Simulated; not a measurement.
## NaGdSe2 under changes of volume

One of the cells (26.032 Å³/atom); the others are scaled copies at fixed shape and fractional positions:

```
Gd Se Na
1.0
     2.08535    1.20398    6.91235
    -2.08535    1.20398    6.91235
     0.00000   -2.40796    6.91235
Gd Se Na
1 2 1
Direct
  0.00000 0.00000 0.00000
  0.25547 0.25547 0.25547
  0.74453 0.74453 0.74453
  0.50000 0.50000 0.50000
```

The cell comes from a database or a generator and needn't be the stable form of this composition.

| Item | Value |
| --- | --- |
| Program | unnamed code |
| Functional | r2SCAN |
| Potentials or basis | built-in PAW |
| Cutoff | 500 eV (not typed: the program's choice for these potentials) |
| k mesh | 8 × 8 × 8 |
| Occupations | fermi-dirac, width 0.05 eV |
| Spin | collinear spin, ferromagnetic start |
| Starting moments | [7.0, 0.0, 0.0, 0.0] μB |

```csv
volume (Å³/atom),energy over the lowest point (meV/atom),pressure (GPa),gap on the mesh (eV),largest force (eV/Å)
24.471,19.19,4.0,1.81,0.365
24.991,8.53,2.6,1.85,0.230
25.512,?,?,?,?
26.032,0.00,0.1,1.93,0.013
26.553,1.31,-0.9,1.96,0.122
27.074,5.87,-1.9,1.99,0.224
27.594,13.35,-2.7,2.02,0.319
```

What does the run at 25.512 Å³/atom give?

Energy over the lowest point 2.27 meV/atom; pressure 1.3 GPa; gap on the mesh 1.89 eV; largest force 0.104 eV/Å.

Worked out: A Birch-Murnaghan fit of order 3 (a polynomial in V^(-2/3)) to the other rows has its minimum at 26.09 Å³/atom with B0 = V·E''(V) = 55 GPa and B' = 4.1 at fixed shape and positions, which overstates the stiffness. It gives 2.27 meV/atom at 25.512 Å³/atom, against the run's 2.27, and -dE/dV = 1.3 GPa, against 1.3. A straight line through the other rows of the gap, of slope 1.76 eV per unit of ln V, gives 1.89 eV, against the run's 1.89.

Energies are extrapolated to zero smearing.

Caveats: the magnetic or orbital state may not be the lowest; spin-orbit coupling is left out, which moves the levels of the heavy elements; a cell with one magnetic atom can't hold antiferromagnetic order, which such compounds often take; without U or exact exchange the f levels are misplaced, which can shift volumes; the PAW data sets come from PBE, with cores solved anew for the run's functional, which leaves a small shift of forces and pressure.

A mesh can miss the band edges.

Timing: 7 timed runs behind this (r2SCAN single point; inputs of 4 atoms) took 85 s to 2.2 min of wall time each (median 91 s), on 2 threads of Intel Xeon at 2.5 GHz (Skylake/Cascade Lake). Launch command: `dft run input.yaml --threads 2 --pin off --max-ram 5632MiB --backend cpu --events-out ev --progress --plain --runs-dir out`. The hosts were shared, and the program was a development build.
